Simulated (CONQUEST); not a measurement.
HfTe2:

```
Hf Te
1.0
     3.99240    0.00000    0.00000
     0.00000    6.91504    0.00000
     0.00000    0.00000    7.03236
Hf Te
2 4
Direct
  0.00000 0.00000 0.00000
  0.50000 0.50000 0.00000
  0.00000 0.33333 0.24730
  0.50000 0.83333 0.24730
  0.00000 0.66667 0.75270
  0.50000 0.16667 0.75270
```

The cell is a database's computed one.

- Program: CONQUEST 1.3
- Task: single point
- Functional: PBE
- Potentials or basis: PseudoDojo NC PBE, DZP, grid cutoff 120 Ha
- k mesh: 7 × 4 × 4
- Occupations: fermi-dirac, width 0.05 eV
- Spin: no spin polarisation

On this cell: pressure 0.7 GPa; largest force 0.333 eV/Å; band gap on the k mesh none (metal or under the smearing width).

The same run follows on a disturbed copy (atoms moved at random, drawn with an rms of 0.05 Å):

```xyz
6
Lattice="3.9924 0.0000 0.0000 0.0000 6.9150 0.0000 0.0000 0.0000 7.0324" Properties=species:S:1:pos:R:3 pbc="T T T"
Hf    0.0203    0.0019    7.0129
Hf    2.0165    3.4594    7.0129
Te    0.0293    2.3157    1.7901
Te    2.0255    5.7733    1.7901
Te    0.0402    4.5760    5.2869
Te    2.0364    1.1184    5.2869
```

**Question.** What changes?

**Answer.** The energy (extrapolated to zero smearing) moves by +1.1 meV/atom; pressure -0.2 GPa; largest force 0.495 eV/Å; band gap on the k mesh none (metal or under the smearing width).

Forces on the atoms (eV/Å):
```
Hf   0.075 -0.067  0.485
Hf   0.075 -0.067  0.485
Te  -0.003 -0.080 -0.186
Te  -0.003 -0.080 -0.186
Te  -0.069  0.153 -0.310
Te  -0.069  0.153 -0.310
```

Stress tensor (GPa, compression positive):
```
-0.01 -0.07  0.19
-0.07 -0.82 -0.63
 0.19 -0.63  0.33
```

Caveats: the box holds several primitive cells, so bands are folded and the points are those of the box's own zone; the basis of atomic orbitals isn't converged, which shifts pressures, moduli and gaps; this functional lacks dispersion, which binds the layers, so the pressure and a relaxed spacing across them are unreliable (some runs).

Timing: of two timed runs behind this (PBE single point), the shorter took 80 s of wall time and the longer 86 s, on one thread of Intel Xeon Platinum 8488C (Sapphire Rapids). Launch command: `Conquest`. The hosts were shared with other jobs.
